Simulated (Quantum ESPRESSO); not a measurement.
# TiMo (Cmmm) in Quantum ESPRESSO: a series of runs, part 2 of 2

Quantum ESPRESSO 7.5.

### 5 Single point, LDA, 15.67 Å³/atom

pw.in reads:

```
&CONTROL
  calculation = 'scf'
  prefix = 'pwscf'
  outdir = './tmp'
  pseudo_dir = './pseudo'
  tprnfor = .true.
  tstress = .true.
  disk_io = 'nowf'
/
&SYSTEM
  ibrav = 0
  nat = 2
  ntyp = 2
  ecutwfc = 45
  ecutrho = 360
  nbnd = 20
  occupations = 'smearing'
  smearing = 'fd'
  degauss = 0.00367493
/
&ELECTRONS
  conv_thr = 4d-10
  electron_maxstep = 120
  mixing_beta = 0.5
/
ATOMIC_SPECIES
Mo    95.9500 mo_lda_v1.uspp.F.UPF
Ti    47.8670 ti_lda_v1.4.uspp.F.UPF
CELL_PARAMETERS angstrom
   1.5828765636   -2.3445806034    0.0000000000
   1.5828765636    2.3445806034    0.0000000000
   0.0000000000    0.0000000000    4.2221923116
ATOMIC_POSITIONS crystal
Mo     0.0000000000    0.0000000000    0.0000000000
Ti     0.5000000000    0.5000000000    0.5000000000
K_POINTS automatic
10 10 6 0 0 0
```

Run with:

```sh
$ OMP_NUM_THREADS=1 mpirun -n 2 pw.x -nk 2 -in pw.in > pw.out
```

Run time: 31 s. Hardware: 2 MPI ranks of Arm Neoverse V2, shared host; peak memory 0.22 GiB.

The run converged. Its results:

```
Free energy            : -3520.5252 eV
Pressure               : -8.4 GPa
Band gap on the k mesh : none (metal or under the smearing width)
```

### 6 Single point, LDA, 15.99 Å³/atom

pw.in: that of step 5 with these lines changed.

```diff
@@ -29,5 +29,5 @@
 CELL_PARAMETERS angstrom
-   1.5828765636   -2.3445806034    0.0000000000
-   1.5828765636    2.3445806034    0.0000000000
-   0.0000000000    0.0000000000    4.2221923116
+   1.5935720000   -2.3604228448    0.0000000000
+   1.5935720000    2.3604228448    0.0000000000
+   0.0000000000    0.0000000000    4.2507215034
 ATOMIC_POSITIONS crystal
```

Potentials or basis: GBRV 1.5 LDA.

Run with:

```sh
$ OMP_NUM_THREADS=1 mpirun -n 2 pw.x -nk 2 -in pw.in > pw.out
```

It took 28 s on 2 MPI ranks of Arm Neoverse V2, shared host; peak memory 0.22 GiB.

The run converged. Its results:

| Property | Result |
| --- | --- |
| Free energy | -3520.4862 eV |
| Pressure | -11.6 GPa |
| Band gap on the k mesh | none (metal or under the smearing width) |

### 7 Single point, LDA, 16.31 Å³/atom

pw.in: that of step 6 with these lines changed.

```diff
@@ -29,5 +29,5 @@
 CELL_PARAMETERS angstrom
-   1.5935720000   -2.3604228448    0.0000000000
-   1.5935720000    2.3604228448    0.0000000000
-   0.0000000000    0.0000000000    4.2507215034
+   1.6041257645   -2.3760552397    0.0000000000
+   1.6041257645    2.3760552397    0.0000000000
+   0.0000000000    0.0000000000    4.2788727973
 ATOMIC_POSITIONS crystal
```

Run with:

```sh
$ OMP_NUM_THREADS=1 mpirun -n 2 pw.x -nk 2 -in pw.in > pw.out
```

Run time: 26 s. Hardware: 2 MPI ranks of Arm Neoverse V2, shared host; peak memory 0.22 GiB.

It converged, with:

| Quantity | Value |
| --- | --- |
| Free energy | -3520.4349 eV |
| Pressure | -14.5 GPa |
| Band gap on the k mesh | none (metal or under the smearing width) |

### 8 Single point, LDA, 16.63 Å³/atom

pw.in: that of step 7 with these lines changed.

```diff
@@ -29,5 +29,5 @@
 CELL_PARAMETERS angstrom
-   1.6041257645   -2.3760552397    0.0000000000
-   1.6041257645    2.3760552397    0.0000000000
-   0.0000000000    0.0000000000    4.2788727973
+   1.6145424575   -2.3914846022    0.0000000000
+   1.6145424575    2.3914846022    0.0000000000
+   0.0000000000    0.0000000000    4.3066584642
 ATOMIC_POSITIONS crystal
```

Run with:

```sh
$ OMP_NUM_THREADS=1 mpirun -n 2 pw.x -nk 2 -in pw.in > pw.out
```

It took 27 s on 2 MPI ranks of Arm Neoverse V2, shared host; peak memory 0.22 GiB.

Results (log left out):

```
Free energy            : -3520.3725 eV
Pressure               : -17.2 GPa
Band gap on the k mesh : none (metal or under the smearing width)
```

### 9 Single point, LDA, 16.95 Å³/atom

pw.in: that of step 8 with these lines changed.

```diff
@@ -29,5 +29,5 @@
 CELL_PARAMETERS angstrom
-   1.6145424575   -2.3914846022    0.0000000000
-   1.6145424575    2.3914846022    0.0000000000
-   0.0000000000    0.0000000000    4.3066584642
+   1.6248264447   -2.4067173989    0.0000000000
+   1.6248264447    2.4067173989    0.0000000000
+   0.0000000000    0.0000000000    4.3340901494
 ATOMIC_POSITIONS crystal
```

Potentials or basis: GBRV 1.5 LDA.

Run with:

```sh
$ OMP_NUM_THREADS=1 mpirun -n 2 pw.x -nk 2 -in pw.in > pw.out
```

Wall time 28 s (2 MPI ranks of Arm Neoverse V2, shared host); peak memory 0.22 GiB.

The run converged. Its results:

```yaml
Free_energy: -3520.3002 eV
Pressure: -19.6 GPa
Band_gap_on_the_k_mesh: none (metal or under the smearing width)
```

### 10 Equation of state, LDA

Potentials or basis: GBRV 1.5 LDA.

This step only gathers the single runs of the series.

What came out:

```yaml
Equilibrium_volume: "14.99 Å³/atom (rough: see the caveat)"
Bulk_modulus_at_fixed_shape_and_positions: 200 GPa (rough)
```

Energy against volume, from the lowest point:
```
volume (Å³/atom)  energy (meV/atom)
          15.030               0.00
          15.350               5.12
          15.669              17.81
          15.989              37.30
          16.309              62.96
          16.629              94.16
          16.948             130.34
```

Caveat: the minimum lies near or beyond the end of the volumes run; the cell was scaled at fixed shape and fractional positions, which overstates the stiffness of a crystal with free parameters, most of all of layers and chains.

### 11 For comparison

An earlier run on the cell as given: functional PBEsol; potentials or basis GBRV 1.5 PBEsol; cutoff 612 eV; density cutoff 4898 eV; k mesh 10 × 10 × 6; occupations fermi-dirac, width 0.05 eV; no spin polarisation.

- Pressure: -7.0 GPa
- Band gap on the k mesh: none (metal or under the smearing width)

### 12 Overview

```tsv
task	level	potentials or basis	form of the LDA correlation	gap on the mesh (eV)	pressure (GPa)
band structure	PBEsol	GBRV 1.5 PBEsol	-	none	-7.0
equation of state	LDA	GBRV 1.5 LDA	PZ81	-	-
single point	PBEsol	GBRV 1.5 PBEsol	-	none	-7.0
```

Alike in all rows: no spin polarisation; cell as given; k mesh 10 × 10 × 6; cutoff (eV) 612; smearing fermi-dirac 0.05 eV.

Caveats: the minimum lies near or beyond the end of the volumes run (some runs); the cell was scaled at fixed shape and fractional positions, which overstates the stiffness of a crystal with free parameters, most of all of layers and chains (some runs).

Absolute energies hang on the potentials; compare differences alone.
